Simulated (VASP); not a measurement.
Runs of VASP 6.6.1 on ThSiO4. It takes space group I4_1/amd (No. 141, tetragonal). The conventional cell has a = 7.148 Å, b = 7.148 Å, c = 6.309 Å, α = 90.00°, β = 90.00°, γ = 90.00°. Th (site symmetry -4m2) has 8 O at 2.46 to 2.56 Å as nearest neighbours. Si (site symmetry -4m2) has 4 O at 1.51 Å as nearest neighbours. O (site symmetry m) has 1 Si at 1.51 Å as nearest neighbours. 

| task | level | cell | smearing | gap on the mesh (eV) | pressure (GPa) | largest force (eV/Å) |
| --- | --- | --- | --- | --- | --- | --- |
| single point | PBE | ions relaxed at fixed cell | fermi-dirac 0.02 eV | 5.08 | (b) | 0.04 |
| electric field gradients | PBE | as given | fermi-dirac 0.02 eV | 4.00 | 19.7 | 8.18 |
| electric field gradients | PBE | as given | methfessel-paxton 0.15 eV | 5.08 | 3.8 | 0.04 |
| electric field gradients | r2SCAN | as given | fermi-dirac 0.02 eV | (c) | (a) | 0.37 |

Alike in all rows: potentials or basis VASP PAW PBE potentials, release 64 (Th, Si, O); no spin polarisation; k mesh 5 × 5 × 5; cutoff (eV) 520.

Question: Fill in the values left out.

Answer: (a) 0.4; (b) 3.9; (c) 5.71.

Caveats: spin-orbit coupling is left out, which moves the levels of the heavy elements; an odd mesh through Γ misses points on the zone boundary, where band edges often lie; so large a pressure means that the cell lies far from this level's equilibrium, or that cutoff or potentials fall short (some runs); forces of over 1 eV/Å show positions far from the minimum, so gaps and moduli don't describe the material at rest (some runs); the PAW data sets were made with another functional, which shifts forces and pressure a little (some runs).

A k mesh can miss the band edges, and the runs leave out spin-orbit coupling on Th.

Run times: 4 timed runs behind this (inputs of 12 atoms) took 5.3 to 23 min of wall time each, on one MPI rank of Intel Xeon Platinum 8488C (Sapphire Rapids). Of these: PBE single point, 5.3 min. Launch command: `mpirun -np 1 vasp_std > vasp.out`. The hosts were shared with other jobs.
